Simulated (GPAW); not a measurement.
Input of a GPAW 26.7.0 run:

run.py

```python
from ase import Atoms
from ase.eos import EquationOfState
from ase.io import Trajectory
from ase.units import GPa
from gpaw import GPAW, PW

atoms = Atoms(['Se', 'Mg'],
              cell=[[0.0, 2.7255, 2.7255],
                    [2.7255, 0.0, 2.7255],
                    [2.7255, 2.7255, 0.0]],
              scaled_positions=[[0.5, 0.5, 0.5],
                                [0.0, 0.0, 0.0]],
              pbc=True)

traj = Trajectory('eos.traj', 'w')
volumes, energies = [], []
for x in [0.94, 0.96, 0.98, 1.0, 1.02, 1.04, 1.06]:
    a = atoms.copy()
    a.set_cell(atoms.cell * x**(1 / 3), scale_atoms=True)
    calc = GPAW(mode=PW(800),
                xc='MGGA_X_R2SCAN+MGGA_C_R2SCAN',
                kpts={'size': (8, 8, 8), 'gamma': True},
                occupations={'name': 'fermi-dirac', 'width': 0.05},
                nbands=16,
                convergence={'density': 1e-05, 'energy': 1e-05},
                maxiter=150,
                txt=f'eos-{x:.2f}.txt')
    a.calc = calc
    energies.append(a.get_potential_energy(force_consistent=True))
    volumes.append(a.get_volume())
    p = -a.get_stress()[:3].mean() / GPa
    calc.write(f'eos-{x:.2f}.gpw')
    traj.write(a)
    print(f'{x:.2f} {volumes[-1]:10.4f} A^3 {energies[-1]:14.6f} eV {p:9.3f} GPa', flush=True)

v0, e0, B = EquationOfState(volumes, energies, eos='birchmurnaghan').fit()
print(f'V0 = {v0:.4f} A^3, E0 = {e0:.6f} eV, B0 = {B / GPa:.2f} GPa')
```

Potentials or basis: GPAW PAW data sets (gpaw-data 1.2.1), pw.

The run is started by

```bash
$ OMP_NUM_THREADS=1 python run.py
```

(1) Estimate the bulk modulus.

(2) What does it give for the equilibrium volume?

Answers

(1) 67 GPa (rough).

(2) 20.53 Å³/atom (rough: see the caveat).

Caveat: the PAW data sets were made with another functional, which shifts forces and pressure a little.

Run time: a run of the r2SCAN equation of state behind this (2 atoms in its input) took 6 min on one thread of Intel Xeon Platinum 8375C (Ice Lake). The host was shared with other jobs, which can slow a run.
